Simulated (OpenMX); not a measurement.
# CdSe (Cadmoselite) (P6_3mc) in OpenMX: further runs

The runs below take CdSe (Cadmoselite) through band structure, single point, equation of state, with LDA.

Everything below comes from runs of OpenMX 3.8.5. Logs are shortened: lines on timing, memory, paths and dates and some standing lists are left out, and cuts for length are marked.

**Measured values to compare with.**

From a printed reference work, data compilation, for a bulk crystal of CdSe at 2 K: band gap 1.841 eV.

The runs below are set against these values where they give the same quantity.

## (1) Starting point

The structure is hexagonal, space group P6_3mc (No. 186). Conventional cell: a = 4.300 Å, b = 4.300 Å, c = 7.020 Å, α = 90.00°, β = 90.00°, γ = 120.00°. Around Cd (site symmetry 3m) lie 4 Se at 2.61 to 2.70 Å. Se (site symmetry 3m) has 4 Cd at 2.61 to 2.70 Å as nearest neighbours.

## (2) Band structure, LDA

File CdSe.dat:

```
System.CurrrentDirectory             ./
System.Name                          CdSe
DATA.PATH                            ./DFT_DATA13
level.of.stdout                      1
level.of.fileout                     0
Species.Number                       2
<Definition.of.Atomic.Species
  Cd  Cd7.0-s3p2d2           Cd_CA13
  Se  Se7.0-s3p2d2           Se_CA13
Definition.of.Atomic.Species>

Atoms.Number                         4
Atoms.SpeciesAndCoordinates.Unit     FRAC
<Atoms.SpeciesAndCoordinates
    1  Cd    0.6666666667    0.3333333333    0.5000000000   6.000  6.000
    2  Cd    0.3333333333    0.6666666667    0.0000000000   6.000  6.000
    3  Se    0.6666666667    0.3333333333    0.8850000000   3.000  3.000
    4  Se    0.3333333333    0.6666666667    0.3850000000   3.000  3.000
Atoms.SpeciesAndCoordinates>

Atoms.UnitVectors.Unit               Ang
<Atoms.UnitVectors
     4.3000000000    0.0000000000    0.0000000000
    -2.1500000000    3.7239092363    0.0000000000
     0.0000000000    0.0000000000    7.0200000000
Atoms.UnitVectors>

scf.XcType                           LDA
scf.SpinPolarization                 off
scf.ElectronicTemperature            580.226
scf.energycutoff                     500.0
scf.maxIter                          100
scf.EigenvalueSolver                 band
scf.Kgrid                            7 7 5
scf.Mixing.Type                      rmm-diisk
scf.Init.Mixing.Weight               0.05
scf.Min.Mixing.Weight                0.001
scf.Max.Mixing.Weight                0.3
scf.Mixing.History                   25
scf.Mixing.StartPulay                8
scf.criterion                        1.0e-8
scf.stress.tensor                    on
MD.Type                              nomd
Band.dispersion                      on
Band.Nkpath                          9
<Band.kpath
   11   0.000000  0.000000  0.000000    0.500000  0.000000  0.000000  G M
    7   0.500000  0.000000  0.000000    0.333333  0.333333  0.000000  M K
   13   0.333333  0.333333  0.000000    0.000000  0.000000  0.000000  K G
    6   0.000000  0.000000  0.000000    0.000000  0.000000  0.500000  G A
   11   0.000000  0.000000  0.500000    0.500000  0.000000  0.500000  A L
    7   0.500000  0.000000  0.500000    0.333333  0.333333  0.500000  L H
   13   0.333333  0.333333  0.500000    0.000000  0.000000  0.500000  H A
    6   0.500000  0.000000  0.500000    0.500000  0.000000  0.000000  L M
    6   0.333333  0.333333  0.000000    0.333333  0.333333  0.500000  K H
Band.kpath>
```

Potentials or basis: OpenMX 2013 LDA set, Cd7.0-s3p2d2, Se7.0-s3p2d2, grid cutoff 500 Ry.

On the command line:

```sh
$ openmx CdSe.dat -nt 1 > CdSe.std
```

CdSe.out:

```text
Required cutoff energy (Ryd) for 3D-grids = 500.0000
      Used cutoff energy (Ryd) for 3D-grids = 498.2461, 498.2461, 516.8569
  Num. of grids of a-, b-, and c-axes = 50, 50, 96

  Num.Grid1.    50
  Num.Grid2.    50
  Num.Grid3.    96

  Cell_Volume =    758.579605224146 (Bohr^3)
  GridVol     =      0.003160748355 (Bohr^3)
  Cell vectors (bohr) of the grid cell (gtv)
    gtv_a =  0.162516435018,  0.000000000000,  0.000000000000
    gtv_b = -0.081258217509,  0.140743361259,  0.000000000000
    gtv_c =  0.000000000000,  0.000000000000,  0.138186212915
    |gtv_a| =  0.162516435018
    |gtv_b| =  0.162516435019
    |gtv_c| =  0.138186212915

***********************************************************

***********************************************************
                  SCF history at MD= 1
***********************************************************

   SCF=   1  NormRD=  1.000000000000  Uele= -14.789452409162
   SCF=   2  NormRD=  1.311477383313  Uele= -14.876966261723
   SCF=   3  NormRD=  1.269455737135  Uele= -14.899127675302
   SCF=   4  NormRD=  0.657779811840  Uele= -15.241842746019
   SCF=   5  NormRD=  0.385543579136  Uele= -15.404149083179
   SCF=   6  NormRD=  0.255147276556  Uele= -15.480098088599
   SCF=   7  NormRD=  0.179265881010  Uele= -15.517690240018
   SCF=   8  NormRD=  0.128554039462  Uele= -15.537567422559
   SCF=   9  NormRD=  0.009758124244  Uele= -15.565604736771
   SCF=  10  NormRD=  0.001014260839  Uele= -15.570532646915
   SCF=  11  NormRD=  0.000311276938  Uele= -15.569897134445
   SCF=  12  NormRD=  0.000016988019  Uele= -15.570028346167
   SCF=  13  NormRD=  0.000003972053  Uele= -15.570019687523
   SCF=  14  NormRD=  0.000000347211  Uele= -15.570019431183
   SCF=  15  NormRD=  0.000000140713  Uele= -15.570019508429
   SCF=  16  NormRD=  0.000000003150  Uele= -15.570019533622
   SCF=  17  NormRD=  0.000000000259  Uele= -15.570019533422

***********************************************************
        Total energy (Hartree) at MD = 1
***********************************************************

  Uele.        -15.570019533422

  Ukin.         84.571577002455
  UH0.        -936.338970390593
  UH1.           0.020416475584
  Una.         -71.243238238926
  Unl.          -1.863006739752
  Uxc0.        -17.854375831385
  Uxc1.        -17.854375831385
  Ucore.       834.141595831035
  Uhub.          0.000000000000
  Ucs.           0.000000000000
  Uzs.           0.000000000000
  Uzo.           0.000000000000
  Uef.           0.000000000000
  UvdW           0.000000000000
  Utot.       -126.420377722966

  Note:
[... 19 lines left out ...]
  (see also PRB 72, 045121(2005) for the energy contributions)

  Chemical potential (Hartree)      -0.188524701616

***********************************************************
           Eigenvalues (Hartree) of SCF KS-eq.
***********************************************************

   Chemical Potential (Hatree) =  -0.18852470161619
   Number of States            =  35.99999999999996
   Eigenvalues
              Up-spin           Down-spin

   kloop=0
   k1=  -0.42857 k2=  -0.42857 k3=  -0.40000

    1   -0.65137415973027  -0.65137415973027
    2   -0.65031854700638  -0.65031854700638
    3   -0.48580251971802  -0.48580251971802
    4   -0.48541039393656  -0.48541039393656
    5   -0.48429385277597  -0.48429385277597
    6   -0.48416220300311  -0.48416220300311
[... 45 lines left out ...]
   23    0.02932670695854   0.02932670695854
   24    0.09099890754198   0.09099890754198
   [... 52 higher levels ...]

   [... 120 further k-points ...]

   kloop=122
   k1=   0.00000 k2=  -0.00000 k3=   0.00000

    1   -0.66693105895462  -0.66693105895462
    2   -0.65375018008820  -0.65375018008820
    3   -0.49188238755726  -0.49188238755726
    4   -0.49188238608737  -0.49188238608737
    5   -0.48991386691436  -0.48991386691436
    6   -0.48991386565330  -0.48991386565330
[... 16 lines left out ...]
   23    0.01880007901278   0.01880007901278
   24    0.05261268528377   0.05261268528377
   [... 52 higher levels ...]

***********************************************************
                   Mulliken populations
***********************************************************

  Total spin moment (muB)   0.000000000

                    Up spin      Down spin     Sum           Diff
      1   Cd      5.835391574  5.835391574  11.670783148   0.000000000
      2   Cd      5.835391574  5.835391574  11.670783148   0.000000000
      3   Se      3.164608426  3.164608426   6.329216852   0.000000000
      4   Se      3.164608426  3.164608426   6.329216852   0.000000000

 Sum of MulP: up   =    18.00000 down          =    18.00000
              total=    36.00000 ideal(neutral)=    36.00000

  Decomposed Mulliken populations

    1   Cd          Up spin      Down spin     Sum           Diff
            multiple
  s           0    0.460964954  0.460964954   0.921929909   0.000000000
   sum over m      0.460964954  0.460964954   0.921929909   0.000000000
  s           1   -0.001090919 -0.001090919  -0.002181837   0.000000000
   sum over m     -0.001090919 -0.001090919  -0.002181837   0.000000000
  s           2   -0.005673273 -0.005673273  -0.011346546   0.000000000
   sum over m     -0.005673273 -0.005673273  -0.011346546   0.000000000
   sum over m+mul  0.454200763  0.454200763   0.908401525   0.000000000
  px          0    0.124706627  0.124706627   0.249413255   0.000000000
  py          0    0.124706627  0.124706627   0.249413254   0.000000000
  pz          0    0.121393072  0.121393072   0.242786144   0.000000000
   sum over m      0.370806327  0.370806327   0.741612654   0.000000000
  px          1   -0.005484449 -0.005484449  -0.010968898   0.000000000
  py          1   -0.005484476 -0.005484476  -0.010968953   0.000000000
  pz          1   -0.005845939 -0.005845939  -0.011691878   0.000000000
   sum over m     -0.016814865 -0.016814865  -0.033629729   0.000000000
   sum over m+mul  0.353991462  0.353991462   0.707982924   0.000000000
  d3z^2-r^2   0    0.992450829  0.992450829   1.984901659   0.000000000
  dx^2-y^2    0    0.992183440  0.992183440   1.984366879   0.000000000
  dxy         0    0.992183444  0.992183444   1.984366888   0.000000000
[... 90 lines left out ...]
  pz          1   -0.005451423 -0.005451423  -0.010902847   0.000000000
   sum over m     -0.015617440 -0.015617440  -0.031234880   0.000000000
   sum over m+mul  2.186998695  2.186998695   4.373997390   0.000000000
  d3z^2-r^2   0    0.009065121  0.009065121   0.018130242   0.000000000
  dx^2-y^2    0    0.009900799  0.009900799   0.019801599   0.000000000
  dxy         0    0.009900787  0.009900787   0.019801575   0.000000000
  dxz         0    0.008717320  0.008717320   0.017434640   0.000000000
  dyz         0    0.008717337  0.008717337   0.017434673   0.000000000
   sum over m      0.046301364  0.046301364   0.092602728   0.000000000
  d3z^2-r^2   1   -0.007404185 -0.007404185  -0.014808371   0.000000000
  dx^2-y^2    1   -0.003264594 -0.003264594  -0.006529188   0.000000000
  dxy         1   -0.003264561 -0.003264561  -0.006529122   0.000000000
  dxz         1   -0.001280224 -0.001280224  -0.002560448   0.000000000
  dyz         1   -0.001280230 -0.001280230  -0.002560460   0.000000000
   sum over m     -0.016493794 -0.016493794  -0.032987588   0.000000000
   sum over m+mul  0.029807570  0.029807570   0.059615140   0.000000000

***********************************************************
       xyz-coordinates (Ang) and forces (Hartree/Bohr)
***********************************************************

<coordinates.forces
  4
    1    Cd     2.15000   1.24130   3.51000  -0.000000006052  0.000010320010  0.005760052952
    2    Cd    -0.00000   2.48261   0.00000   0.000000006464 -0.000010320175  0.005760052944
    3    Se     2.15000   1.24130   6.21270  -0.000000000976  0.000010144042 -0.005766248748
    4    Se    -0.00000   2.48261   2.70270   0.000000000562 -0.000010143876 -0.005766248744
coordinates.forces>

***********************************************************
       Fractional coordinates of the final structure
***********************************************************

     1     Cd     0.66666666670000   0.33333333330000   0.50000000000000
     2     Cd     0.33333333330000   0.66666666670000   0.00000000000000
     3     Se     0.66666666670000   0.33333333330000   0.88500000000000
     4     Se     0.33333333330000   0.66666666670000   0.38500000000000
```

CdSe.std:

```text
*******************************************************
 Welcome to OpenMX   Ver. 3.8.5
 Copyright (C), 2002-2014, T. Ozaki
 OpenMX comes with ABSOLUTELY NO WARRANTY.
 This is free software, and you are welcome to
 redistribute it under the constitution of the GNU-GPL.
*******************************************************
[... 241 lines left out ...]
  Uzs   =       0.000000000000
  Uzo   =       0.000000000000
  Uef   =       0.000000000000
  UvdW  =       0.000000000000
  Utot  =    -126.420377722966

*******************************************************
             MD or geometry opt. at MD = 1
*******************************************************

outputting data on grids to files...

The calculation was normally finished.
```

Wall time 1.9 min (1 thread of Arm Neoverse V2, shared host); peak memory 1.2 GiB.

What came out:

| Item | Value |
| --- | --- |
| Free energy | -3440.0738 eV |
| Pressure | -1.4 GPa |
| Largest force | 0.297 eV/Å |
| Band gap on the k mesh | 0.62 eV, direct |
| Band gap along the path | 0.62 eV, direct |
| Mulliken charges | Cd +0.33; Se -0.33 e |

Forces on the atoms (eV/Å):
```
Cd   0.000  0.001  0.296
Cd   0.000 -0.001  0.296
Se   0.000  0.001 -0.297
Se   0.000 -0.001 -0.297
```

Levels at the corners of the path, in eV from the valence-band top:
```tsv
point	band 16	band 17	band 18	band 19	band 20	band 21
Γ	-0.01	-0.01	0.00	0.62	2.01	5.73
M	-1.92	-1.28	-0.87	3.15	3.19	4.76
K	-1.86	-1.84	-1.84	4.39	4.72	4.72
Γ	-0.01	-0.01	0.00	0.62	2.01	5.73
A	-0.40	-0.40	-0.40	2.28	2.28	5.87
L	-1.43	-1.32	-1.32	2.86	2.86	4.69
H	-2.58	-1.08	-1.08	3.71	3.71	5.95
A|L	-0.40	-0.40	-0.40	2.28	2.28	5.87
M|K	-1.92	-1.28	-0.87	3.15	3.19	4.76
H	-2.58	-1.08	-1.08	3.71	3.71	5.95
```

Caveat: Mulliken charges move with the basis; the basis of atomic orbitals isn't converged, which shifts pressures, moduli and gaps.

(Continued in part 2 of 2.)
